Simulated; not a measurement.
Level of theory: DFT PBE, scalar-relativistic, plane waves, PAW. All cells share a 420 eV cutoff and Γ-centred k meshes spaced at most about 0.3 Å⁻¹ (about 0.25 or finer for metals, 2π included). No spin polarisation in the final relaxations.

Temperature and zero-point effects are left out. Lower structures may exist.

Question: Order these relaxed structures of Te3As2 by energy, lowest first, with the energy over the lowest of them.
A. Space group P6mm (No. 183), hexagonal, a = 5.323 Å, c = 10.663 Å. Te on a site of symmetry 3m is surrounded by 6 Te at 3.07–3.23 Å; around Te on a site of symmetry 6mm lie 6 Te at 3.23 Å; around As on its first site lies 1 As at 2.11 Å; around As on its second site lies 1 As at 2.11 Å.
B. Space group P4/mmm (No. 123), tetragonal, a = 3.851 Å, c = 9.241 Å. Te on a site of symmetry 4/mmm is surrounded by 8 Te at 3.25 Å and 4 Te at 3.85 Å; Te on a site of symmetry 4mm has 1 As at 2.85 Å and 4 Te at 3.25 Å; As on its first site has 4 As at 2.72 Å; As on its second site is surrounded by 4 As at 2.72 Å and 2 Te at 2.85 Å.
C. Space group C2/m (No. 12), monoclinic, a = 15.003 Å, b = 4.070 Å, c = 10.146 Å, β = 95.8°. Around Te on its first site lie 2 As at 2.77 Å and 1 As at 2.99 Å; around Te on its second site lie 1 As at 2.66 Å, 2 As at 2.98 Å and 2 As at 3.28 Å; around Te on its third site lie 3 As at 2.80–2.84 Å; As on its first site has 6 Te at 2.80–2.99 Å; 1 more site not described.

Answer: C (0 meV/atom), B (386 meV/atom), A (580 meV/atom). Forms: C C2/m; B P4/mmm; A P6mm. Counting all near atoms (for each partner element, those within 1.25 times its shortest distance or 1.15 times the sum of covalent radii, where it is the nearest in units of that sum or under 1.3; a plus sign parts groups by distance over the sum of covalent radii; a slash parts the counts of unlike sites): C has Te 3/5, As 3+2/6; B has Te 10/8+4, As 4/6; A has Te 6, As 1. A holds As–As pairs (shortest 2.11 Å) (bonds between like non-metal atoms; other contacts aren't counted).

No dispersion correction is applied, so the spacing and binding between layers, chains or molecules are poorly described (C2/m, P6mm), and this can change margins and order among such cells. These runs have no spin–orbit coupling, which can matter for Te. The C2/m cell at 30.8 Å³/atom was relaxed from a cell as deposited in COD. Cells relaxed within their symmetry can be saddle points. Some candidate types were left out of the draw beforehand, so a known form may be missing.

Timing: 3 of the runs behind this (PBE cell relaxation; inputs of 5 to 10 atoms) took 9.2 to 16 min of wall time each, on one thread of Intel Xeon at 2.5 GHz (Skylake/Cascade Lake). Launch command: `dft run input.yaml --threads 1 --pin off --max-ram 2560MiB --backend cpu --events-out ev --progress --plain --runs-dir out`. The hosts were shared with other jobs. The program was a development build.
